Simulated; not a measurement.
Write the native input for the program that does the following.

```
Task                : single point
Functional          : PBE
Potentials or basis : built-in PAW
Cutoff              : 420 eV (not typed: the program's choice for these potentials)
k mesh              : 10 × 10 × 6
Occupations         : fermi-dirac, width 0.05 eV
Spin                : no spin polarisation
```

Ta2C:

```
Ta C
1.0
     3.10590    0.00000    0.00000
    -1.55295    2.68979    0.00000
     0.00000    0.00000    4.94640
Ta C
2 1
Direct
  0.66667 0.33333 0.74799
  0.33333 0.66667 0.25201
  0.00000 0.00000 0.00000
```

The input as run:

input.yaml

```yaml
crystal:
  lattice:
    - [3.1059, 0.0, 0.0]
    - [-1.55295, 2.6897883016, 0.0]
    - [0.0, 0.0, 4.9464]
  atoms:
    - { symbol: Ta, position: [0.6666666667, 0.3333333333, 0.74799] }
    - { symbol: Ta, position: [0.3333333333, 0.6666666667, 0.25201] }
    - { symbol: C, position: [0.0, 0.0, 0.0] }
hamiltonian:
  xc: pbe
  pseudopotentials: { kind: paw }
kpoints:
  mp_grid: { grid: [10, 10, 6] }
scf:
  occupations: { method: fermi_dirac, width: 0.05 }
output:
  forces: true
  stress: true
  eigenvalues: true
  write_density: true
  write_potential: true
  elf: true
  volumetric_format: npy
```

Potentials or basis: built-in PAW.

The run is started by

```console
$ dft run input.yaml --threads 2 --pin off --max-ram 5120MiB --backend cpu --events-out ev --progress --plain --runs-dir out
```

Results of the run:

```yaml
Pressure: 4.0 GPa
Largest_force: 0.198 eV/Å
Band_gap_on_the_k_mesh: none (metal or under the smearing width)
```

Run time: 1.2 s on 2 threads of Intel(R) Xeon(R) 6975P-C (Granite Rapids), with other jobs on the host, peak memory 0.41 GiB.
